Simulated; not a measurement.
**CdAg: enthalpy against pressure**

CdAg, Pm-3m, a = 3.388 Å. The structure is a COD entry; whether it is the stable form wasn't checked. The program: PBE, PAW, 420 eV, Γ-centred 12×12×12 mesh on 2 atoms, Gaussian smearing 0.10 eV; no spin polarisation. Cell and atoms are relaxed at each pressure, and no other structure is tried, so the rows at high pressure may lie past a change of phase. y is the enthalpy over the state at zero pressure; there V0 = 19.443 Å³/atom. The pressures are the targets, met within 0.04 GPa.

| P (GPa) | y (eV/atom) |
| --- | --- |
| -1.0 | -0.1221 |
| 0.0 | 0.0000 |
| 1.0 | 0.1205 |
| 4.0 | 0.4735 |
| 12.0 | 1.3664 |
| 25.0 | 2.7101 |
| 50.0 | ? |
| 90.0 | 8.4996 |

Q: Fit y = c1 P + c2 P² + c3 P³ to the other rows, say what c1 and c2 mean, and predict the missing value.

A: Least squares on the rows shown. y = 0.12001 P − 0.00053428 P² + 2.7799×10⁻⁶ P³. Since dH/dP = V, c1 is V0: 0.12001 eV/GPa × 160.2 = 19.226 Å³ against 19.443; c2 = −V0/(2B0) gives B0 = 112 GPa, where a Birch–Murnaghan fit to the volumes of the same runs (not shown) gives 74 GPa: a cubic over this range folds the higher terms into c2. Above P = −c2/(3 c3) = 64 GPa the cubic's slope, the volume, would rise with pressure, so the form fails there. At P = 50.0 the fit asked for gives 5.0123 eV/atom. The run gave 5.0774 eV/atom, so the fit is 0.0651 eV/atom too low, 0.76 % of the span of the series, against an rms of 0.0013 eV/atom on the fitted rows. With a term in P⁴ added, a fit to the same known rows predicts 5.1197 eV/atom, a smaller miss on the other side.

The mesh isn't the same in all rows (12×12×12, 14×14×14).

Time and hardware: 8 of the runs behind this (inputs of 2 atoms) needed 4.4 to 39 s of wall time each (median 24 s), on 1 to 4 threads of Arm Neoverse V2 (where recorded). For example: PBE cell relaxation, 4.4 s on 4 threads. Launch command of the longest: `dft run input.yaml --threads 1 --pin off --max-ram 1331MiB --backend cpu --events-out ev --progress --plain --runs-dir out`. Some hosts were shared, and the program was a development build.
